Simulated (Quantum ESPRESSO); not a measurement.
# HgTe (Fm-3m) in Quantum ESPRESSO: reference runs

Aim: a first look at HgTe with PBE, on the cell as given and on a disturbed one.

Program: Quantum ESPRESSO 7.5. These are calculated values, not measurements. Logs are shortened: lines on timing, memory, paths and dates and some standing lists are left out, and cuts for length are marked.

### Step 1. The structure

Symmetry: Fm-3m, No. 225, cubic system. The conventional cell has a = 6.360 Å, b = 6.360 Å, c = 6.360 Å, α = 90.00°, β = 90.00°, γ = 90.00°. Hg (site symmetry m-3m) has 6 Te at 3.18 Å as nearest neighbours. Around Te (site symmetry m-3m) lie 6 Hg at 3.18 Å.

Measurements of this composition are mostly on another form, of space group No. 216.

### Step 2. Single point, PBE

pw.in reads:

```
&CONTROL
  calculation = 'scf'
  prefix = 'pwscf'
  outdir = './tmp'
  pseudo_dir = './pseudo'
  tprnfor = .true.
  tstress = .true.
  disk_io = 'low'
/
&SYSTEM
  ibrav = 0
  nat = 2
  ntyp = 2
  ecutwfc = 60
  ecutrho = 440
  nbnd = 20
  occupations = 'smearing'
  smearing = 'fd'
  degauss = 0.00367493
/
&ELECTRONS
  conv_thr = 4d-10
  electron_maxstep = 120
  mixing_beta = 0.5
/
ATOMIC_SPECIES
Hg   200.5920 Hg_ONCV_PBE-1.0.oncvpsp.upf
Te   127.6000 Te_pbe_v1.uspp.F.UPF
CELL_PARAMETERS angstrom
   0.0000000000    3.1800000000    3.1800000000
   3.1800000000    0.0000000000    3.1800000000
   3.1800000000    3.1800000000    0.0000000000
ATOMIC_POSITIONS crystal
Hg     0.0000000000    0.0000000000    0.0000000000
Te     0.5000000000    0.5000000000    0.5000000000
K_POINTS automatic
7 7 7 0 0 0
```

pp_density.in reads:

```
&INPUTPP
  prefix = 'pwscf'
  outdir = './tmp'
  filplot = 'density.dat'
  plot_num = 0
/
&PLOT
  nfile = 1
  filepp(1) = 'density.dat'
  iflag = 3
  output_format = 6
  fileout = 'density.cube'
/
```

pp_potential.in reads:

```
&INPUTPP
  prefix = 'pwscf'
  outdir = './tmp'
  filplot = 'potential.dat'
  plot_num = 11
/
&PLOT
  nfile = 1
  filepp(1) = 'potential.dat'
  iflag = 3
  output_format = 6
  fileout = 'potential.cube'
/
```

Potentials or basis: SSSP 1.3 efficiency PBE.

Started as:

```console
OMP_NUM_THREADS=1 pw.x -in pw.in > pw.out
OMP_NUM_THREADS=1 pp.x -in pp_density.in > pp_density.out
OMP_NUM_THREADS=1 pp.x -in pp_potential.in > pp_potential.out
```

pw.out:

```text
This program is part of the open-source Quantum ESPRESSO suite
     for quantum simulation of materials; please cite
         "P. Giannozzi et al., J. Phys.:Condens. Matter 21 395502 (2009);
         "P. Giannozzi et al., J. Phys.:Condens. Matter 29 465901 (2017);
         "P. Giannozzi et al., J. Chem. Phys. 152 154105 (2020);
     in publications or presentations arising from this work. More details at

     Message from routine setup:
     using ibrav=0 with symmetry is DISCOURAGED, use correct ibrav instead

     G-vector sticks info
     --------------------
     sticks:   dense  smooth     PW     G-vecs:    dense   smooth      PW
     Sum        2197    1189    349                67529    27317    4285

     Using Slab Decomposition

     bravais-lattice index     =            0
     lattice parameter (alat)  =       8.4985  a.u.
     unit-cell volume          =     434.0182 (a.u.)^3
     number of atoms/cell      =            2
     number of atomic types    =            2
     number of electrons       =        26.00
     number of Kohn-Sham states=           20
     kinetic-energy cutoff     =      60.0000  Ry
     charge density cutoff     =     440.0000  Ry
     scf convergence threshold =      4.0E-10
     mixing beta               =       0.5000
     number of iterations used =            8  plain     mixing
     Exchange-correlation= SLA  PW   PBE  PBE
                           (   1   4   3   4   0   0   0)

     celldm(1)=   8.498475  celldm(2)=   0.000000  celldm(3)=   0.000000
     celldm(4)=   0.000000  celldm(5)=   0.000000  celldm(6)=   0.000000

     crystal axes: (cart. coord. in units of alat)
               a(1) = (   0.000000   0.707107   0.707107 )
               a(2) = (   0.707107   0.000000   0.707107 )
               a(3) = (   0.707107   0.707107   0.000000 )

     reciprocal axes: (cart. coord. in units 2 pi/alat)
               b(1) = ( -0.707107  0.707107  0.707107 )
               b(2) = (  0.707107 -0.707107  0.707107 )
               b(3) = (  0.707107  0.707107 -0.707107 )

     PseudoPot. # 1 for Hg read from file:
     Hg_ONCV_PBE-1.0.oncvpsp.upf
     Pseudo is Norm-conserving, Zval = 20.0
     Generated using ONCVPSP code by D. R. Hamann
     Using radial grid of 1262 points,  8 beta functions with:
                l(1) =   0
                l(2) =   0
                l(3) =   1
                l(4) =   1
                l(5) =   2
                l(6) =   2
                l(7) =   3
                l(8) =   3

     PseudoPot. # 2 for Te read from file:
     Te_pbe_v1.uspp.F.UPF
     Pseudo is Ultrasoft + core correction, Zval =  6.0
     Generated by new atomic code, or converted to UPF format
     Using radial grid of  891 points,  5 beta functions with:
                l(1) =   0
                l(2) =   0
                l(3) =   1
                l(4) =   1
                l(5) =   2
     Q(r) pseudized with  6 coefficients,  rinner =    1.800   1.800   1.800
                                                       1.800   1.800

     atomic species   valence    mass     pseudopotential
     Hg               20.00   200.59200     Hg( 1.00)
     Te                6.00   127.60000     Te( 1.00)

     48 Sym. Ops., with inversion, found

   Cartesian axes

     site n.     atom                  positions (alat units)
         1        Hg     tau(   1) = (   0.0000000   0.0000000   0.0000000  )
         2        Te     tau(   2) = (   0.7071068   0.7071068   0.7071068  )

     number of k points=    20  Fermi-Dirac smearing, width (Ry)=  0.0037
                       cart. coord. in units 2pi/alat
        k(    1) = (   0.0000000   0.0000000   0.0000000), wk =   0.0058309
        k(    2) = (   0.1010153   0.1010153  -0.1010153), wk =   0.0466472
        k(    3) = (   0.2020305   0.2020305  -0.2020305), wk =   0.0466472
        k(    4) = (   0.3030458   0.3030458  -0.3030458), wk =   0.0466472
        k(    5) = (   0.2020305  -0.0000000   0.0000000), wk =   0.0349854
        k(    6) = (   0.3030458   0.1010153  -0.1010153), wk =   0.1399417
[... 12 lines left out ...]
        k(   19) = (  -0.1010153  -0.5050763   0.7071068), wk =   0.1399417
        k(   20) = (   0.0000000  -0.4040610   0.6060915), wk =   0.1399417

     Dense  grid:    67529 G-vectors     FFT dimensions: (  60,  60,  60)

     Smooth grid:    27317 G-vectors     FFT dimensions: (  45,  45,  45)

     Initial potential from superposition of free atoms

     starting charge      25.9997, renormalised to      26.0000
     Starting wfcs are   14 randomized atomic wfcs +    6 random wfcs

     Self-consistent Calculation

     iteration #  1     ecut=    60.00 Ry     beta= 0.50
     Davidson diagonalization with overlap
     ethr =  1.00E-02,  avg # of iterations =  6.0

     Threshold (ethr) on eigenvalues was too large:
     Diagonalizing with lowered threshold

     Davidson diagonalization with overlap
     ethr =  1.79E-04,  avg # of iterations =  5.7

     total energy              =    -336.62207660 Ry
     estimated scf accuracy    <       0.04613163 Ry
[... 12 lines left out ...]
     total energy              =    -336.63764856 Ry
     estimated scf accuracy    <       0.00049470 Ry

     iteration #  4     ecut=    60.00 Ry     beta= 0.50
     Davidson diagonalization with overlap
     c_bands:  1 eigenvalues not converged
     ethr =  1.90E-06,  avg # of iterations =  5.2

     total energy              =    -336.63770944 Ry
     estimated scf accuracy    <       0.00002673 Ry

     iteration #  5     ecut=    60.00 Ry     beta= 0.50
     Davidson diagonalization with overlap
     ethr =  1.03E-07,  avg # of iterations =  2.6
[... 32 lines left out ...]
     iteration # 10     ecut=    60.00 Ry     beta= 0.50
     Davidson diagonalization with overlap
     ethr =  2.90E-12,  avg # of iterations =  3.3

     End of self-consistent calculation

          k = 0.0000 0.0000 0.0000 (  3479 PWs)   bands (ev):

  -106.9694 -55.2797 -55.2797 -55.2797  -3.6789   1.3039   1.3039   1.3577
     1.3577   1.3577   6.1916   7.0318   7.0318   7.0318  15.1361  15.1361
    15.1361  15.2294  15.2294  15.2294

          k = 0.1010 0.1010-0.1010 (  3422 PWs)   bands (ev):
[... 85 lines left out ...]
  -106.9694 -55.2798 -55.2798 -55.2798  -2.8689   1.2776   1.3201   1.4948
     1.5214   1.8434   4.1533   4.2624   5.9946   6.7424  12.8451  15.3287
    15.6685  15.9012  19.1194  20.2703

          k = 0.4041 0.2020 0.0000 (  3408 PWs)   bands (ev):

  -106.9694 -55.2798 -55.2798 -55.2797  -3.0291   1.1648   1.2196   1.3171
     1.4493   1.4830   3.5979   5.9528   7.0380   8.7133  12.2684  13.3845
    13.4651  15.6360  18.3135  18.9176

          k =-0.2020-0.4041 0.6061 (  3404 PWs)   bands (ev):
[... 13 lines left out ...]
  -106.9694 -55.2798 -55.2798 -55.2798  -2.8012   1.1745   1.3248   1.3891
     1.5174   1.7250   3.5466   4.7953   5.6261   8.7924  12.3217  13.9784
    14.5606  16.7209  17.7414  19.9655

     the Fermi energy is     7.5990 ev

!    total energy              =    -336.63771875 Ry
     estimated scf accuracy    <          2.3E-10 Ry
     smearing contrib. (-TS)   =      -0.00062123 Ry
     internal energy E=F+TS    =    -336.63709751 Ry

     The total energy is F=E-TS. E is the sum of the following terms:
     one-electron contribution =    -217.42904637 Ry
     hartree contribution      =     110.66199164 Ry
     xc contribution           =     -41.78450711 Ry
     ewald contribution        =    -188.08553567 Ry

     convergence has been achieved in  10 iterations

     Forces acting on atoms (cartesian axes, Ry/au):

     atom    1 type  1   force =     0.00000000    0.00000000   -0.00000000
     atom    2 type  2   force =     0.00000000   -0.00000000   -0.00000000

     Total force =     0.000000     Total SCF correction =     0.000000

     Computing stress (Cartesian axis) and pressure

          total   stress  (Ry/bohr**3)                   (kbar)     P=      -38.58
  -0.00026225   0.00000000   0.00000000          -38.58        0.00        0.00
   0.00000000  -0.00026225   0.00000000            0.00      -38.58        0.00
   0.00000000   0.00000000  -0.00026225            0.00        0.00      -38.58

=------------------------------------------------------------------------------=
   JOB DONE.
=------------------------------------------------------------------------------=
```

pp_density.out:

```text
This program is part of the open-source Quantum ESPRESSO suite
     for quantum simulation of materials; please cite
         "P. Giannozzi et al., J. Phys.:Condens. Matter 21 395502 (2009);
         "P. Giannozzi et al., J. Phys.:Condens. Matter 29 465901 (2017);
         "P. Giannozzi et al., J. Chem. Phys. 152 154105 (2020);
     in publications or presentations arising from this work. More details at

     IMPORTANT: XC functional enforced from input :
     Exchange-correlation= PBE
                           (   1   4   3   4   0   0   0)
     Any further DFT definition will be discarded
     Please, verify this is what you really want

     G-vector sticks info
     --------------------
     sticks:   dense  smooth     PW     G-vecs:    dense   smooth      PW
     Sum        2197    1189    349                67529    27317    4285

     Using Slab Decomposition

     Calling punch_plot, plot_num =   0
     Writing data to file  density.dat
     Reading data from file  density.dat

     Writing data to be plotted to file density.cube
     Plot Type: 3D                     Output format: Gaussian cube

=------------------------------------------------------------------------------=
   JOB DONE.
=------------------------------------------------------------------------------=
```

pp_potential.out:

```text
This program is part of the open-source Quantum ESPRESSO suite
     for quantum simulation of materials; please cite
         "P. Giannozzi et al., J. Phys.:Condens. Matter 21 395502 (2009);
         "P. Giannozzi et al., J. Phys.:Condens. Matter 29 465901 (2017);
         "P. Giannozzi et al., J. Chem. Phys. 152 154105 (2020);
     in publications or presentations arising from this work. More details at

     IMPORTANT: XC functional enforced from input :
     Exchange-correlation= PBE
                           (   1   4   3   4   0   0   0)
     Any further DFT definition will be discarded
     Please, verify this is what you really want

     G-vector sticks info
     --------------------
     sticks:   dense  smooth     PW     G-vecs:    dense   smooth      PW
     Sum        2197    1189    349                67529    27317    4285

     Using Slab Decomposition

     Calling punch_plot, plot_num =  11
     Writing data to file  potential.dat
     Reading data from file  potential.dat

     Writing data to be plotted to file potential.cube
     Plot Type: 3D                     Output format: Gaussian cube

=------------------------------------------------------------------------------=
   JOB DONE.
=------------------------------------------------------------------------------=
```

Wall time 35 s (1 thread of Arm Neoverse V2, shared host); peak memory 0.25 GiB.

Results:

```yaml
Free_energy: -4580.1895 eV
Pressure: -3.9 GPa
Band_gap_on_the_k_mesh: none (metal or under the smearing width)
```

Levels at points of the mesh, in eV from the Fermi level:
```
           k point  band 11  band 12  band 13  band 14  band 15  band 16
(0.00, 0.00, 0.00)    -1.41    -0.57    -0.57    -0.57     7.54     7.54
```

Spin-orbit coupling is left out, which matters for the levels of Hg, Te.

### Step 3. Single point, PBE (atoms moved at random, drawn with an rms of 0.05 Å)

pw.in, as its differences from that of step 2:

```diff
@@ -7,3 +7,3 @@
   tstress = .true.
-  disk_io = 'low'
+  disk_io = 'nowf'
 /
@@ -33,4 +33,4 @@
 ATOMIC_POSITIONS crystal
-Hg     0.0000000000    0.0000000000    0.0000000000
-Te     0.5000000000    0.5000000000    0.5000000000
+Hg    -0.0164790000    0.0158170000    0.0132170000
+Te     0.5032390000    0.5090310000    0.4889780000
 K_POINTS automatic
```

Potentials or basis: SSSP 1.3 efficiency PBE.

Started as:

```console
OMP_NUM_THREADS=1 pw.x -in pw.in > pw.out
```

Wall time 3.7 min (1 thread of Arm Neoverse V2, shared host); peak memory 0.4 GiB.

Results (log left out):

```
Free energy            : -4580.1855 eV
Pressure               : -3.7 GPa
Largest force          : 0.076 eV/Å
Band gap on the k mesh : none (metal or under the smearing width)
```

Forces in eV/Å, atoms in the order of the input:
```
Hg  -0.070 -0.009  0.026
Te   0.070  0.009 -0.026
```

Stress tensor (GPa, compression positive):
```
-3.57 -0.01  0.01
-0.01 -3.84  0.00
 0.01  0.00 -3.80
```

Levels at points of the mesh, in eV from the Fermi level:
| k point | band 11 | band 12 | band 13 | band 14 | band 15 | band 16 |
| --- | --- | --- | --- | --- | --- | --- |
| (0.00, 0.00, 0.00) | -1.40 | -0.56 | -0.55 | -0.54 | 7.28 | 7.31 |
